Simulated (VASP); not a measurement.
## GdNi in VASP: convergence with ENCUT

Crystal: GdNi.

```
Gd Ni
1.0
     1.88900   -5.18250    0.00000
     1.88900    5.18250    0.00000
     0.00000    0.00000    4.22100
Gd Ni
2 2
Direct
  0.14295 0.86374 0.74623
  0.85661 0.13877 0.24736
  0.42758 0.57541 0.74973
  0.56593 0.42117 0.25354
```

The cell isn't the ideal one: atoms moved at random, drawn with an rms of 0.02 Å.

```yaml
Program: VASP 6.6.1
Task: single point
Functional: PBE
Potentials_or_basis: VASP PAW PBE potentials, release 64 (Gd, Ni)
Cutoff: 200 eV
k_mesh: 6 × 6 × 5
Occupations: methfessel-paxton, width 0.1 eV
Spin: collinear spin, ferromagnetic start
Starting_moments: "[7.0, 7.0, 1.0, 1.0] μB"
```

These are the settings of the first run; the series varies ENCUT, with any setting tied to it.

Hardware: 1 thread of Intel(R) Xeon(R) 6975P-C (Granite Rapids) (shared host).

The values tried are 200 eV, 250 eV, 300 eV, 350 eV, 400 eV, 450 eV, 500 eV, 600 eV, 800 eV, loosest first. From which on does the largest force stay within 0.005 eV/Å of the tightest run that finished?

From 250 eV on.

| ENCUT | energy less the tightest run, at zero smearing (meV/atom) | largest force (eV/Å) | largest site moment (μB) | SCF cycles | CPU time (s) | peak memory (GiB) |
| --- | --- | --- | --- | --- | --- | --- |
| 200 eV | 529.04 | 0.165 | 6.91 | 58 | 390 | 0.27 |
| 250 eV | 66.96 | 0.185 | 6.89 | 27 | 220 | 0.3 |
| 300 eV | 26.78 | 0.179 | 6.87 | 42 | 400 | 0.35 |
| 350 eV | 12.79 | 0.181 | 6.87 | 31 | 560 | 0.42 |
| 400 eV | 0.00 | 0.183 | 6.87 | 32 | 610 | 0.46 |
| 450 eV | timed out after 930 s | - | - | - | - | - |
| 500 eV | timed out after 920 s | - | - | - | - | - |
| 600 eV | timed out after 950 s | - | - | - | - | - |
| 800 eV | timed out after 960 s | - | - | - | - | - |

Against the tightest run, the largest site moment stays within 0.02 μB from 300 eV on. Not settled before the last step: the energy (to 1 meV/atom). The tightest run that finished is the yardstick and may itself not be fully converged.

 The state reached can hang on the start; a lower one may exist.
